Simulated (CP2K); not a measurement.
An input for CP2K 2026.2 (YbAl3):

File ybal3_eos.inp:

```
&GLOBAL
  PROJECT ybal3_eos
  RUN_TYPE ENERGY_FORCE
  PRINT_LEVEL LOW
&END GLOBAL
&FORCE_EVAL
  METHOD QS
  STRESS_TENSOR ANALYTICAL
  &DFT
    BASIS_SET_FILE_NAME BASIS_MOLOPT_UCL
    BASIS_SET_FILE_NAME BASIS_MOLOPT_UZH
    POTENTIAL_FILE_NAME GTH_POTENTIALS
    UKS T
    MULTIPLICITY 2
    &MGRID
      CUTOFF 450
      REL_CUTOFF 60
      NGRIDS 5
    &END MGRID
    &QS
      METHOD GPW
      EPS_DEFAULT 1.0E-9
    &END QS
    &KPOINTS
      SCHEME MONKHORST-PACK 6 6 6
      GAMMA_CENTERED T
      SYMMETRY T
      SYMMETRY_BACKEND SPGLIB
    &END KPOINTS
    &SCF
      SCF_GUESS ATOMIC
      EPS_SCF 1.0E-6
      MAX_SCF 150
      ADDED_MOS 19 20
      CHOLESKY OFF
      EPS_EIGVAL 1.0E-7
      &DIAGONALIZATION ON
        ALGORITHM STANDARD
      &END DIAGONALIZATION
      &MIXING ON
        METHOD PULAY_MIXING
        ALPHA 0.4
        BETA 1.5
        NBUFFER 6
      &END MIXING
      &SMEAR ON
        METHOD FERMI_DIRAC
        ELECTRONIC_TEMPERATURE 300.56
      &END SMEAR
    &END SCF
    &XC
      &XC_FUNCTIONAL
        &PBE
          PARAMETRIZATION PBESOL
        &END PBE
      &END XC_FUNCTIONAL
    &END XC
    &PRINT
      &KPOINTS ON
      &END KPOINTS
      &MULLIKEN ON
      &END MULLIKEN
      &MO ON
        ENERGIES T
        OCCUPATION_NUMBERS T
        &EACH
          QS_SCF 0
        &END EACH
        ADD_LAST NUMERIC
      &END MO
    &END PRINT
  &END DFT
  &SUBSYS
    &CELL
      A 4.2921000000 0.0000000000 0.0000000000
      B 0.0000000000 4.2921000000 0.0000000000
      C 0.0000000000 0.0000000000 4.2921000000
      PERIODIC XYZ
    &END CELL
    &COORD
      SCALED
      Yb  0.0000000000 0.0000000000 0.0000000000
      Al  0.5000000000 0.0000000000 0.5000000000
      Al  0.5000000000 0.5000000000 0.0000000000
      Al  0.0000000000 0.5000000000 0.5000000000
    &END COORD
    &KIND Yb
      BASIS_SET DZVP-MOLOPT-SR-GTH-q24
      POTENTIAL GTH-PBE-q24
      MAGNETIZATION 1.0
    &END KIND
    &KIND Al
      BASIS_SET DZVP-MOLOPT-PBE-GTH-q3
      POTENTIAL GTH-PBE-q3
      POTENTIAL_FILE_NAME POTENTIAL_UZH
    &END KIND
    &PRINT
      &ATOMIC_COORDINATES ON
      &END ATOMIC_COORDINATES
      &CELL ON
      &END CELL
    &END PRINT
  &END SUBSYS
  &PRINT
    &FORCES ON
    &END FORCES
    &STRESS_TENSOR ON
    &END STRESS_TENSOR
  &END PRINT
&END FORCE_EVAL
```

Potentials or basis: GTH_POTENTIALS Yb GTH-PBE-q24; POTENTIAL_UZH Al GTH-PBE-q3; DZVP-MOLOPT-SR-GTH, DZVP-MOLOPT-PBE-GTH basis.

Run with:

```bash
$ OMP_NUM_THREADS=1 mpirun -n 4 cp2k.psmp -i ybal3_eos.inp -o ybal3_eos.out
```

Problem. What does the program do with it?

Solution. The run stopped without a result. It printed:

ybal3_eos.out:

```text

 CP2K| version string:                                       CP2K version 2026.2
 CP2K| Input file name                                             ybal3_eos.inp

 GLOBAL| Force Environment number                                              1
 GLOBAL| Basis set file name                                    BASIS_MOLOPT_UCL
 GLOBAL| Potential file name                                      GTH_POTENTIALS
 GLOBAL| MM Potential file name                                     MM_POTENTIAL
 GLOBAL| Coordinate file name                                      __STD_INPUT__
 GLOBAL| Method name                                                        CP2K
[... 36 lines left out ...]
 *******************************************************************************
 *   ___                                                                       *
 *  /   \                                                                      *
 * [ABORT]                                                                     *
 *  \___/        Magnetization value cannot be imposed for this atom type      *
 *    |                                                                        *
 *  O/|                                                                        *
 * /| |                                                                        *
 * / \                                                    qs_kind_types.F:3524 *
 *******************************************************************************

 ===== Routine Calling Stack =====

            1 CP2K
```

Cost: the PBEsol single point behind this (4 atoms in its input) lasted 0.96 s of wall time on 4 MPI ranks of Intel Xeon 6975P-C (Granite Rapids). The host was shared with other jobs, which can slow a run.
